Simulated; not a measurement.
COS on the (100) surface of LiF, space group Fm-3m (No. 225) (top face towards +c; held atoms: 1, 2, 3, 4, 5, 6, 7, 8, 9, 10, 11, 12, 13, 14, 15, 16), one molecule per 32.0 Å². Starting structure (flat, lowest atom O over a bridge Li-F site; the molecule's atoms stand last):

```xyz
35
Lattice="5.6574 0.0000 0.0000 0.0000 5.6574 0.0000 0.0000 0.0000 24.0006" Properties=species:S:1:pos:R:3 pbc="T T T"
Li    1.4144    1.4144    8.0000
Li    1.4144    4.2431    8.0000
Li    4.2431    1.4144    8.0000
Li    4.2431    4.2431    8.0000
F     2.8287    2.8287    8.0000
F     2.8287    0.0000    8.0000
F     0.0000    2.8287    8.0000
F     0.0000    0.0000    8.0000
Li    2.8287    2.8287   10.0002
Li    2.8287    0.0000   10.0002
Li    0.0000    2.8287   10.0002
Li    0.0000    0.0000   10.0002
F     4.2431    4.2431   10.0002
F     4.2431    1.4144   10.0002
F     1.4144    4.2431   10.0002
F     1.4144    1.4144   10.0002
Li    4.2431    4.2431   12.0132
Li    4.2431    1.4144   12.0132
Li    1.4144    4.2431   12.0132
Li    1.4144    1.4144   12.0132
F     0.0000    0.0000   12.0008
F     0.0000    2.8287   12.0008
F     2.8287    0.0000   12.0008
F     2.8287    2.8287   12.0008
Li    0.0000    0.0000   13.9752
Li    0.0000    2.8287   13.9752
Li    2.8287    0.0000   13.9752
Li    2.8287    2.8287   13.9752
F     1.4144    1.4144   14.0490
F     1.4144    4.2431   14.0490
F     4.2431    1.4144   14.0490
F     4.2431    4.2431   14.0490
O     3.5359    4.9502   16.8490
C     4.1443    3.8726   16.8490
S     4.9366    2.4695   16.8490
```

These are results of an electronic-structure code, DFT PBE+D3(BJ), scalar-relativistic, plane waves, PAW, not measurements. Plane waves to 420 eV, a k mesh through Γ of 3×3×1 on the computed 35-atom cell and Gaussian smearing (0.05 eV); no spin polarisation. The cell repeats along c with a dipole correction in the vacuum.

E_ads is per molecule, from the clean relaxed slab and the free relaxed molecule; negative means bound; no zero-point or thermal terms, forces under 0.04 eV/Å, and the free molecule is spin-polarised where open-shell. Heights count from the highest slab atom.

Q: What does it relax to?

A: E_ads = -0.32 eV; the molecule stays whole. Final structure after 14 steps:

```
CELL_PARAMETERS angstrom
5.65743 0.00000 0.00000
0.00000 5.65743 0.00000
0.00000 0.00000 24.00061
ATOMIC_POSITIONS crystal
Li 0.25000 0.25000 0.33332
Li 0.25000 0.75000 0.33332
Li 0.75000 0.25000 0.33332
Li 0.75000 0.75000 0.33332
F 0.50000 0.50000 0.33332
F 0.50000 0.00000 0.33332
F 0.00000 0.50000 0.33332
F 0.00000 0.00000 0.33332
Li 0.50000 0.50000 0.41666
Li 0.50000 0.00000 0.41666
Li 0.00000 0.50000 0.41666
Li 0.00000 0.00000 0.41666
F 0.75000 0.75000 0.41666
F 0.75000 0.25000 0.41666
F 0.25000 0.75000 0.41666
F 0.25000 0.25000 0.41666
Li 0.74973 0.75020 0.50068
Li 0.74975 0.24977 0.50073
Li 0.25021 0.75021 0.50074
Li 0.25010 0.24987 0.50058
F 0.00027 0.00020 0.50024
F 0.00020 0.49986 0.50036
F 0.49966 0.00021 0.50038
F 0.49966 0.49976 0.50026
Li 0.00079 0.00087 0.58200
Li 0.99996 0.50000 0.58281
Li 0.49977 0.00033 0.58351
Li 0.49912 0.49900 0.58207
F 0.24971 0.25017 0.58603
F 0.25029 0.75028 0.58551
F 0.74969 0.24955 0.58530
F 0.74980 0.75012 0.58495
O 0.62246 0.88927 0.70525
C 0.76239 0.73789 0.70834
S 0.94991 0.53473 0.71301
```

Each end is the local minimum that its start leads to.

Wall-clock times, where recorded: PBE+D3(BJ) cell relaxation (2 atoms), 3.1 s on 2 threads; PBE+D3(BJ) single point (3 runs, 3 to 35 atoms), 1.7 to 18 s each on 4 threads; PBE+D3(BJ) relaxation (4 runs, 32 to 35 atoms), 24 s to 7.7 min each on 4 threads. They ran on various Arm Neoverse and Intel Xeon processors. Launch command of the longest: `dft run input.yaml --threads 4 --pin off --max-ram 10240MiB --backend cpu --events-out ev --progress --plain --runs-dir out`. This isn't a like-for-like benchmark. The hosts were shared, and the program was a development build.
